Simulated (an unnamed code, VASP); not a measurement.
**VH2 in VASP and in the unnamed code**

Contents of INCAR:

```
SYSTEM = VH2
PREC     = Accurate       ! precision mode
ENCUT    = 600            ! plane-wave cutoff, eV
EDIFF    = 1E-6           ! SCF threshold, eV
ISMEAR   = 0              ! smearing method
SIGMA    = 0.1            ! smearing width, eV
LREAL    = .FALSE.        ! projectors in reciprocal space
LASPH    = .TRUE.         ! aspherical terms in the spheres
NELM     = 100            ! most SCF steps
ALGO     = Normal         ! electronic algorithm
ISIF     = 3              ! what is computed and relaxed
LWAVE    = .FALSE.        ! write WAVECAR
LCHARG   = .FALSE.        ! write CHGCAR
GGA      = PE             ! functional
IBRION   = 2              ! ionic algorithm
NSW      = 100            ! ionic steps
EDIFFG   = -0.005         ! ionic threshold
```

KPOINTS

```
Automatic mesh
0
G
  16 16 16
  0 0 0
```

POSCAR

```
VH2
1.0
    0.0000000000      2.1355000000      2.1355000000
    2.1355000000      0.0000000000      2.1355000000
    2.1355000000      2.1355000000      0.0000000000
V H
1 2
Direct
    0.0000000000      0.0000000000      0.0000000000
    0.2500000000      0.2500000000      0.2500000000
    0.7500000000      0.7500000000      0.7500000000
```

Input for the unnamed code:

```yaml
crystal:
  lattice:
    - [0.0, 2.1355, 2.1355]
    - [2.1355, 0.0, 2.1355]
    - [2.1355, 2.1355, 0.0]
  atoms:
    - { symbol: V, position: [0.0, 0.0, 0.0] }
    - { symbol: H, position: [0.25, 0.25, 0.25] }
    - { symbol: H, position: [0.75, 0.75, 0.75] }
basis:
  ecutwfc: 420
kpoints:
  mp_grid: { grid: [16, 16, 16] }
hamiltonian:
  xc: pbe
scf:
  occupations: { method: gaussian, width: 0.1 }
output:
  forces: true
  stress: true
  eigenvalues: true
  write_density: true
  write_potential: true
  elf: true
  volumetric_format: npy
relax:
  adjacent_minimum: "off"
  f_tol: 0.005
  max_steps: 80
  cell: { stress_tol: 0.05 }
```

Alike in both runs: task relaxation of cell and atoms; functional PBE; k mesh 16 × 16 × 16; occupations gaussian, width 0.1 eV; no spin polarisation.

|  | VASP | unnamed code |
| --- | --- | --- |
| version | VASP 6.6.1 | unnamed code |
| potentials or method | VASP PAW PBE potentials, release 64 (V_sv, H) | scalar-relativistic, plane waves, PAW |
| plane-wave cutoff (eV) | 600 | 420 |
| valence electrons in the cell | 15 | 15 |

|  | VASP | unnamed code | unnamed code less VASP |
| --- | --- | --- | --- |
| gap on the k mesh at the Fermi level, each at its own relaxed structure (eV) | none | none | - |
| relaxed volume (Å³/atom) | 6.22 | 6.22 | -0.006 |
| relaxed cell length with the largest relative difference (Å) | 2.978 | 2.977 | -0.0009 |
| energy change over the relaxation (meV/atom) | -6 | -6 | -0.3 |

A gap of «none» marks a metal or a gap that the smearing closes.

Run times:

|  | VASP | unnamed code |
| --- | --- | --- |
| wall time | not given | 5.6 s |
| run on | 1 core | 1 thread |
| processor | Intel Xeon Platinum 8488C (Sapphire Rapids) | AMD EPYC 9R45 (Zen 5) |
| launch command | `mpirun -np 1 vasp_std > vasp.out` | `dft run input.yaml --threads 1 --pin off --max-ram 2560MiB --backend cpu --events-out ev --progress --plain --runs-dir out` |

Each run was timed once on a host shared with other jobs, which can slow it. The unnamed code's time covers its whole relaxation, of 5 steps. The unnamed code was a development build. These times show the scale of the cost.
